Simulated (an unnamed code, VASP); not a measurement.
Ta2C in VASP and in the unnamed code

```
Ta C
1.0
     3.10590    0.00000    0.00000
    -1.55295    2.68979    0.00000
     0.00000    0.00000    4.94640
Ta C
2 1
Direct
  0.33333 0.66667 0.25201
  0.66667 0.33333 0.74799
  0.00000 0.00000 0.00000
```

Alike in both runs: task single point; functional PBE; k mesh 15 × 15 × 8; occupations methfessel-paxton of order 1, width 0.5 eV; no spin polarisation.

|  | VASP | unnamed code |
| --- | --- | --- |
| version | VASP 6.6.1 | unnamed code |
| potentials or method | VASP PAW PBE potentials, release 64 (Ta_pv, C) | scalar-relativistic, plane waves, PAW |
| plane-wave cutoff (eV) | 520 | 420 |
| valence electrons in the cell | 26 | 30 |

The unnamed code gave:

| Property | Result |
| --- | --- |
| gap on the k mesh at the Fermi level (eV) | none |
| pressure (GPa) | 4.0 |
| largest component of the traceless stress (GPa) | 0.29 |
| rms of the force components (eV/Å) | 0.116 |

What did VASP give for the same quantities?

gap on the k mesh at the Fermi level (eV): none; pressure (GPa): 4.4; largest component of the traceless stress (GPa): 0.32; rms of the force components (eV/Å): 0.134.

Atom by atom the forces differ by 0.018 eV/Å (rms over components). A gap of «none» marks a metal or a gap that the smearing closes. The two sets of potentials don't hold the same shells in valence.

The runs have no spin-orbit coupling, so splittings on Ta are missing.
